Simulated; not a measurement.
Defect calculation, host AlP

The calculation used an electronic-structure code, DFT PBE, scalar-relativistic, plane waves, PAW. Run with 420 eV cutoff, 2×2×2 k-mesh, shifted by half a step, Gaussian smearing of 0.01 eV, collinear spin in charge 0, +2 alone.

Host crystal, relaxed:

```xyz
2
Lattice="0.0000 2.7537 2.7537 2.7537 0.0000 2.7537 2.7537 2.7537 0.0000" Properties=species:S:1:pos:R:3 pbc="T T T"
Al    0.0000    0.0000    0.0000
P     4.1305    4.1305    4.1305
```

Supercell of 32 atoms, rows in host cell vectors: -1 -1 3; -1 -1 -1; 3 -1 -1. Atoms relax at the host's cell from a start displaced at random by 0.06 Å near the defect, so other minima may exist. The cell is small, so energies carry finite-size errors of tenths of an eV. The host's Kohn–Sham gap is 1.63 eV. Atoms are taken from and returned to the elements' standard states. Charged cells are corrected for image charges with the computed static dielectric tensor (mean 10.4) and aligned with the host's potential at far atoms (alignment terms reach 0.37 eV; the program doubts the alignment in some charges, where it is up to 0.35 eV). No band-filling term is added, and the Fermi level counts from the host's valence band top.

The defect is an interstitial at (0.250, 0.250, 0.250) of the host cell.

| charge | E_f at the valence band top (eV) | over the neutral state (eV) | moment (μB) | largest move (Å) | atoms near the site |
| --- | --- | --- | --- | --- | --- |
| +3 | 1.26 | -2.52 | 0.00 | 0.25 | 4 Al at 2.63 Å, 6 P at 2.67 Å |
| +2 | 1.32 | -2.46 | 0.50 | 0.24 | 4 Al at 2.62 Å, 4 P at 2.69 Å, 2 P at 2.70 Å |
| +1 | 1.86 | -1.92 | 0.00 | 0.22 | 3 Al at 2.60 Å, 1 Al at 2.61 Å, 4 P at 2.72 Å, 2 P at 2.73 Å |
| 0 | 3.78 | 0.00 | 0.50 | 0.23 | 4 Al at 2.61 Å, 3 P at 2.72 Å, 3 P at 2.73 Å |

Among the charges computed the stable one is +3 at the valence band top, changing to +2 at 0.06 eV, changing to +1 at 0.54 eV. In charge 0 the extra carrier would gain by moving to a band edge of the host, so it isn't bound in the gap. In charge +2, 0 the cell has partly filled bands: a level of the defect may be part filled, the carrier may sit in the host's bands, or levels may cross between the k points, so transitions that involve it are doubtful. Without the alignment that the program doubts, the level (+3/+2) would lie at -0.28 eV, outside the gap, so these runs don't decide whether the defect changes charge there. Other sites of the defect weren't tried. Fractional moments come from partly filled bands of the small cell.

(1) Which element is it? Judge by the nearest distance in charge 0 and covalent radii.
A. H
B. Hf
C. O
D. Al
E. Cl

Answers

(1) D. The nearest neighbour is Al at 2.61 Å, and the summed covalent radii with Al are 2.42 Å for Al, 2.23 Å for Cl, 1.52 Å for H, 2.96 Å for Hf, 1.87 Å for O, so Al fits best. Bonds can miss such sums by a tenth of an ångström or more.

Run times: 7 of the runs behind this needed 1.9 s to 4 min of wall time each (median 50 s), on 1 to 4 threads of Arm Neoverse V1 or Intel Xeon Platinum 8488C (Sapphire Rapids), where recorded. Of these: PBE single point (32 atoms), 3.9 s on 4 threads; PBE relaxation (4 runs, 33 atoms), 50 s to 4 min each on 4 threads. Launch command of the longest: `dft run input.yaml --threads 4 --pin off --max-ram 10240MiB --backend cpu --events-out ev --progress --plain --runs-dir out`. The times give a sense of scale, and aren't a controlled comparison. Some machines were shared, and the program was a development build.
